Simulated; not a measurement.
A plane-wave DFT run (scalar-relativistic PAW potentials unless the input names others): input and command.

```yaml
crystal:
  lattice:
    - [3.7840866983, -5.3528336715, 0.0]
    - [3.7840866983, 5.3528336715, 0.0]
    - [0.0, 0.0, 7.9388666212]
  atoms:
    - { symbol: Rb, position: [0.4189485409, 0.5810514591, 0.6916903474] }
    - { symbol: Rb, position: [0.5810514591, 0.4189485409, 0.1916903474] }
    - { symbol: Rb, position: [0.8935322078, 0.1064677922, 0.9605025077] }
    - { symbol: Rb, position: [0.1064677922, 0.8935322078, 0.4605025077] }
    - { symbol: S, position: [0.3819916526, 0.0676352642, 0.8481926234] }
    - { symbol: S, position: [0.6180083474, 0.9323647358, 0.3481926234] }
    - { symbol: S, position: [0.9323647358, 0.6180083474, 0.8481926234] }
    - { symbol: S, position: [0.0676352642, 0.3819916526, 0.3481926234] }
    - { symbol: S, position: [0.1986934066, 0.8013065934, -0.0059781019] }
    - { symbol: S, position: [0.8013065934, 0.1986934066, 0.4940218981] }
basis:
  ecutwfc: 420
kpoints:
  mp_grid: { grid: [6, 6, 4] }
hamiltonian:
  xc: pbe
scf:
  occupations: { method: gaussian, width: 0.02 }
  max_iter: 100
output:
  forces: true
  eigenvalues: true
  stress: true
magnetization:
  spin_polarized: [1, 2]
```

```bash
dft run input.yaml --threads 1 --pin off --max-ram 2560MiB --backend cpu --events-out ev --progress --plain --runs-dir out
```

Question: What will the program do with this input?

Answer: The program refuses it, because of a value of the wrong type (magnetization.spin_polarized: not typed → [1, 2]). Without that key it is accepted.

Abridged log:
```
Error: YAML parse error: error: line 31 column 19: expected string scalar
  --> <input>:31:19
   |
29 |   stress: true
30 | magnetization:
31 |   spin_polarized: [1, 2]
   |                   ^ expected string scalar
```